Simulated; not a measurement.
# TaRu: the effect of functional

The system is TaRu.

```
Ta Ru
1.0
     1.66508   -2.35712    0.00000
     1.66508    2.35712    0.00000
     0.00000    0.00000    4.18999
Ta Ru
1 1
Direct
  0.50000 0.50000 0.50000
  0.00000 0.00000 0.00000
```

The cell comes from a database or a generator and needn't be the stable form of this composition.

The cell isn't the ideal one: volume scaled by 1.02.

Alike in all runs:

| Item | Value |
| --- | --- |
| Program | unnamed code |
| Task | single point |
| Potentials or basis | all-electron LAPW, scalar-relativistic |
| Cutoff | 291 eV (chosen from the basis error) |
| Basis error allowed | 0.001 eV/atom |
| k mesh | 10 × 10 × 7 |
| Occupations | fermi-dirac, width 0.05 eV |
| Spin | no spin polarisation |

```csv
functional,pressure (GPa)
LDA,-17.9
PBEsol,-12.9
r2SCAN,?
```

Problem. What does the run with functional r2SCAN give?

Solution. Pressure -9.5 GPa.

Runs at the PBE level aren't shown here.

Wall-clock times with 2 atoms in the input: LDA single point, 59 s; PBEsol single point, 62 s; r2SCAN single point, 73 s. They ran on one thread of Intel Xeon Platinum 8259CL (Skylake/Cascade Lake). Each time covers all that its run computed. The hosts were shared, and the program was a development build.
